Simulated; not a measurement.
# HBr under changes of volume

One of the cells (23.363 Å³/atom); the others are scaled copies at fixed shape and fractional positions:

```
CELL_PARAMETERS angstrom
3.06000 -2.72000 0.00000
3.06000 2.72000 0.00000
0.00000 0.00000 5.61400
ATOMIC_POSITIONS crystal
Br 0.75000 0.25000 0.50000
Br 0.25000 0.75000 0.00000
H 0.92500 0.07500 0.32100
H 0.07500 0.92500 0.82100
```

```yaml
Program: an electronic-structure code
Functional: PBE
Potentials_or_basis: built-in PAW
Cutoff: "420 eV (not typed: the program's choice for these potentials)"
k_mesh: 7 × 7 × 5
Occupations: fermi-dirac, width 0.05 eV
Spin: no spin polarisation
```

```csv
volume (Å³/atom),energy over the lowest point (meV/atom),pressure (GPa),gap on the mesh (eV),largest force (eV/Å)
21.961,62.73,5.7,4.90,2.634
22.429,?,?,?,?
22.896,34.06,4.2,4.81,1.985
23.363,22.90,3.5,4.77,1.691
23.830,13.60,2.9,4.73,1.423
24.298,6.02,2.3,4.69,1.170
24.765,0.00,1.8,4.66,0.930
```

Q: What does the run at 22.429 Å³/atom give?

A: Energy over the lowest point 47.27 meV/atom; pressure 4.9 GPa; gap on the mesh 4.85 eV; largest force 2.300 eV/Å.

Worked out: A Birch-Murnaghan fit of order 3 (a polynomial in V^(-2/3)) to the other rows has no minimum within the range. It gives 47.26 meV/atom at 22.429 Å³/atom, against the run's 47.27, and -dE/dV = 4.9 GPa, against 4.9. A straight line through the other rows of the gap, of slope -2.01 eV per unit of ln V (its deformation potential), gives 4.85 eV, against the run's 4.85.

Energies are extrapolated to zero smearing.

Caveats: odd divisions of the mesh miss points on the zone boundary, where band edges often lie, so the gap on the mesh can be too wide; forces of over 1 eV/Å show positions far from the minimum, so gaps and moduli don't describe the material at rest (some runs).

A mesh can miss the band edges. Spin-orbit coupling on Br is left out.

Run times: 7 timed runs behind this (PBE single point; inputs of 4 atoms) took 2.9 to 4.9 s of wall time each (median 3.3 s), on 2 threads of Arm Neoverse V1. Launch command: `dft run input.yaml --threads 2 --pin off --max-ram 5120MiB --backend cpu --events-out ev --progress --plain --runs-dir out`. The hosts were shared, so the times are rough. The program was a development build.
